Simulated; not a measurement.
Settings compared: SbPd

input.yaml:

```yaml
crystal:
  lattice:
    - [2.021006, 3.500483, 0.0]
    - [-2.021006, 3.500483, 0.0]
    - [0.0, 0.0, 5.543616]
  atoms:
    - { symbol: Pd, position: [0.0, 0.0, 0.0] }
    - { symbol: Pd, position: [0.0, 0.0, 0.5] }
    - { symbol: Sb, position: [0.33333, 0.33334, 0.25] }
    - { symbol: Sb, position: [0.66666, 0.66667, 0.75] }
  symmetry: { tolerance: 0.0003 }
kpoints:
  mp_grid: { grid: [5, 5, 3], shift: [0, 0, 0] }
magnetization:
  spin_polarized: false
scf:
  occupations: { method: fermi_dirac, width: 0.123 }
hamiltonian:
  pseudopotentials: { kind: paw }
  xc: pbe
basis:
  ecutwfc: 420
output:
  forces: true
  stress: true
  eigenvalues: true
```

Launch command:

```bash
dft run input.yaml --threads 1 --pin off --max-ram 2560MiB --backend cpu --events-out ev --progress --plain --runs-dir out
```

Origin of the cell: a database entry, scaled a little.

Output of this run (shortened):

```
SCF iter   1: F=—  HF=-26916.226978 eV  Δρ=1.74e-3  dr2=1.28e-3  defer=1
SCF iter   2: F=—  HF=-26916.228139 eV  Δρ=4.87e-4  dr2=1.38e-4  defer=2
SCF iter   3: F=—  HF=-26916.228107 eV  Δρ=1.89e-4  dr2=2.92e-5  defer=2
SCF iter   4: F=—  HF=-26916.228126 eV  Δρ=7.77e-5  dr2=6.39e-6  defer=2
SCF iter   5: F=—  HF=-26916.228126 eV  Δρ=2.18e-5  dr2=6.69e-7  defer=2
SCF iter   6: F=-26916.228126 eV  HF=-26916.228126 eV  Δρ=4.57e-6  dr2=1.87e-8
SCF 1 converged in 6 iterations: F = -26916.228126 eV  dr2 = 1.87e-8
SCF converged after 6 iterations
Free energy (F): -26916.228126 eV
Harris-Foulkes:  -26916.228126 eV  (|F-HF|=5.29e-9)
Internal energy: -26916.130400 eV  (E = F + TS)
E sigma→0 (E₀):  -26916.179263 eV
Entropy (-TS):   -0.097727 eV (-24.432 meV/atom)
Fermi energy:    15.898164 eV
--- Per-component energies (eV) ---
  E_band       = -616.737894
  E_kinetic    = 1450.060885
  E_local      = -7187.768754  (includes V_loc(G=0)·N_el)
  E_nonlocal   = 1161.355448
  E_hartree    = 3117.929340
  E_xc         = -617.966083
  E_vxc        = -621.040067  (∫ρ·V_xc dr)
  E_paw        = -16655.616711  (= ΣΔE_a)
  E_vpaw       = -1655.208997  (= ΣTr[D̂ρ^β])
  E_aug_tail   = 0.000396  (compensation charges beyond the density's cutoff)
  E_ewald      = -8184.124919
  E_smearing   = -0.097727  (= −TS)
  Σ components = -26916.228126   (vs F -26916.228126, Δ=0.00e0)
--- Forces (eV/Å), atoms counted from 1 ---
  atom   1  Pd    -0.000000     0.000000     0.000000
  atom   2  Pd    -0.000000     0.000000    -0.000000
  atom   3  Sb    -0.000000     0.000000     0.000000
  atom   4  Sb    -0.000000     0.000000     0.000000
  max |Σ_I F_I| component: 9.25e-18 eV/Å
--- Stress (GPa, compression-positive) ---
        9.811358       0.000000       0.000000
        0.000000       9.811358       0.000000
        0.000000       0.000000       8.453549
  P = ⅓ Tr σ = 9.3588 GPa (93.588 kbar)
```

The same input was run again with these changes:

1. `hamiltonian.hubbard` default → { sites: [{ species: Pd, l: d, u_eff: 4.0 }], double_counting: amf }
2. `crystal.symmetry` { tolerance: 0.0003 } → { detect: false }
3. `kpoints.mp_grid.grid` [5, 5, 3] → [3, 3, 2]
4. `ENCUT` default → 60; `scf.max_iter` default → 80

```json
{"run": "base", "end": "converged", "SCF iterations": "6", "P (GPa)": "9.36", "max force component (eV/Å)": "0.000", "moment (μB)": "–", "ΔE(σ→0) (meV/atom)": "0"}
{"run": "1", "end": "converged", "SCF iterations": "9", "P (GPa)": "9.39", "max force component (eV/Å)": "0.000", "moment (μB)": "–", "ΔE(σ→0) (meV/atom)": "–"}
{"run": "2", "end": "converged", "SCF iterations": "6", "P (GPa)": "9.36", "max force component (eV/Å)": "0.000", "moment (μB)": "–", "ΔE(σ→0) (meV/atom)": "0.00"}
{"run": "3", "end": "converged", "SCF iterations": "6", "P (GPa)": "10.11", "max force component (eV/Å)": "0.000", "moment (μB)": "–", "ΔE(σ→0) (meV/atom)": "-4.12"}
{"run": "4", "end": "input refused", "SCF iterations": "0", "P (GPa)": "–", "max force component (eV/Å)": "–", "moment (μB)": "–", "ΔE(σ→0) (meV/atom)": "–"}
```

Energies are compared only where functional, datasets, charge and starting cell are the same.

Not properties of the system: run 3 (too coarse or loose: `kpoints.mp_grid.grid` = [3, 3, 2]).

Caveats of the base run: no spin-orbit coupling, though heavy elements are present; the k mesh is coarse if the cell is a metal.

Time of the base run: 1.9 s on 1 thread of Arm Neoverse V1 (shared host), peak memory 0.33 GiB, from the program's own first density.
